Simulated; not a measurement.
# Hf5TaSi6O24: the cost of one run

Method: DFT PBE, scalar-relativistic, plane waves, PAW.

5 further runs of the same task are left out: 5 set aside as unsound or not needed.

## 1. The starting structure

The cell holds 36 atoms (Hf5O24Si6Ta): a = 6.645 Å, b = 6.645 Å, c = 10.173 Å, α = 109.06°, β = 109.06°, γ = 90.00°.

The coordinates of this cell stand in the input of its own run.

The host was relaxed before at PBE: a = 6.645 Å, b = 6.645 Å, c = 6.015 Å, α = 90.00°, β = 90.00°, γ = 90.00° (conventional cell), 11.066 Å³/atom.

Places, in fractions of the supercell: Ta in place of Hf at (0.000, 0.000, 0.000). The start keeps the symmetry of the ideal site.

Earlier runs gave the host's free energy in this supercell, -111815.190 eV, its gap, 5.31 eV, and ε0 = 12.62.

## 2. Charge 0, atoms relaxed

Input file input.yaml:

```yaml
crystal:
  lattice:
    - [0.0, -6.6449050372, 0.0]
    - [6.6449050372, 0.0, 0.0]
    - [-3.3224525186, 3.3224525186, 9.0224219439]
  atoms:
    - { symbol: Ta, position: [0.0, 0.0, 0.0], spin: 0.111 }
    - { symbol: Hf, position: [0.6666666667, 0.6666666667, 0.3333333333] }
    - { symbol: Hf, position: [0.3333333333, 0.3333333333, 0.6666666667] }
    - { symbol: Hf, position: [0.5833333333, 0.0833333333, 0.1666666667] }
    - { symbol: Hf, position: [0.25, 0.75, 0.5] }
    - { symbol: Hf, position: [0.9166666667, 0.4166666667, 0.8333333333] }
    - { symbol: Si, position: [0.0833333333, 0.5833333333, 0.1666666667] }
    - { symbol: Si, position: [0.75, 0.25, 0.5] }
    - { symbol: Si, position: [0.4166666667, 0.9166666667, 0.8333333333] }
    - { symbol: Si, position: [0.1666666667, 0.1666666667, 0.3333333333] }
    - { symbol: Si, position: [0.8333333333, 0.8333333333, 0.6666666667] }
    - { symbol: Si, position: [0.5, 0.5, 0.0] }
    - { symbol: O, position: [0.6238553626, 0.4396462982, 0.8792925965] }
    - { symbol: O, position: [0.2905220293, 0.1063129649, 0.2126259298], spin: 0.111 }
    - { symbol: O, position: [0.957188696, 0.7729796316, 0.5459592631] }
    - { symbol: O, position: [0.0229796316, 0.707188696, 0.0459592631], spin: 0.111 }
    - { symbol: O, position: [0.6896462982, 0.3738553626, 0.3792925965] }
    - { symbol: O, position: [0.3563129649, 0.0405220293, 0.7126259298] }
    - { symbol: O, position: [0.0229796316, 0.3387705672, 0.0459592631], spin: 0.111 }
    - { symbol: O, position: [0.6896462982, 0.0054372338, 0.3792925965] }
    - { symbol: O, position: [0.3563129649, 0.6721039005, 0.7126259298] }
    - { symbol: O, position: [0.9221039005, 0.1063129649, 0.2126259298], spin: 0.111 }
    - { symbol: O, position: [0.5887705672, 0.7729796316, 0.5459592631] }
    - { symbol: O, position: [0.2554372338, 0.4396462982, 0.8792925965] }
    - { symbol: O, position: [0.5603537018, 0.3761446374, 0.1207074035] }
    - { symbol: O, position: [0.2270203684, 0.042811304, 0.4540407369] }
    - { symbol: O, position: [0.8936870351, 0.7094779707, 0.7873740702], spin: 0.111 }
    - { symbol: O, position: [0.9594779707, 0.6436870351, 0.2873740702] }
    - { symbol: O, position: [0.6261446374, 0.3103537018, 0.6207074035] }
    - { symbol: O, position: [0.292811304, 0.9770203684, 0.9540407369], spin: 0.111 }
    - { symbol: O, position: [0.3278960995, 0.6436870351, 0.2873740702] }
    - { symbol: O, position: [0.9945627662, 0.3103537018, 0.6207074035] }
    - { symbol: O, position: [0.6612294328, 0.9770203684, 0.9540407369], spin: 0.111 }
    - { symbol: O, position: [0.2270203684, 0.4112294328, 0.4540407369] }
    - { symbol: O, position: [0.8936870351, 0.0778960995, 0.7873740702], spin: 0.111 }
    - { symbol: O, position: [0.5603537018, 0.7445627662, 0.1207074035] }
  host:
    lattice:
      - [-3.3224525186, 3.3224525186, 3.0074739813]
      - [3.3224525186, -3.3224525186, 3.0074739813]
      - [3.3224525186, 3.3224525186, -3.0074739813]
    atoms:
      - { symbol: Hf, position: [0.0, 0.0, 0.0] }
      - { symbol: Hf, position: [0.75, 0.25, 0.5] }
      - { symbol: Si, position: [0.25, 0.75, 0.5] }
      - { symbol: Si, position: [0.5, 0.5, 0.0] }
      - { symbol: O, position: [0.1347298303, 0.3189388947, 0.8157909356] }
      - { symbol: O, position: [0.0689388947, 0.7531479591, 0.6842090644] }
      - { symbol: O, position: [0.0689388947, 0.3847298303, 0.3157909356] }
      - { symbol: O, position: [0.5031479591, 0.3189388947, 0.1842090644] }
      - { symbol: O, position: [0.6810611053, 0.4968520409, 0.8157909356] }
      - { symbol: O, position: [0.6152701697, 0.9310611053, 0.6842090644] }
      - { symbol: O, position: [0.2468520409, 0.9310611053, 0.3157909356] }
      - { symbol: O, position: [0.6810611053, 0.8652701697, 0.1842090644] }
basis:
  ecutwfc: 420
  xc_grid: 2
kpoints:
  mp_grid: { grid: [2, 2, 2], shift: [0.0, 0.0, 0.0] }
hamiltonian:
  xc: pbe
scf:
  occupations: { method: gaussian, width: 0.02 }
  lower_state_search: "off"
output:
  forces: true
  stress: false
  eigenvalues: true
  populations: true
  charged_corrections:
    defect_position: [0.0, 0.0, 0.0]
    epsilon: [[12.6894, 0.0, 0.0], [0.0, 12.6894, 0.0], [0.0, 0.0, 12.4844]]
  write_density: true
  write_potential: true
  elf: true
  volumetric_format: npy
magnetization:
  spin_polarized: true
relax:
  adjacent_minimum: "off"
  f_tol: 0.03
  max_steps: 40
```

The run is started by

```console
> dft run input.yaml --threads 8 --pin off --max-ram 16384MiB --backend cpu --events-out ev --progress --plain --runs-dir out
```

Q: Estimate wall time and peak memory on 8 threads of Arm Neoverse V1, shared host.

About 53 s, with a peak of 2.5 GiB.
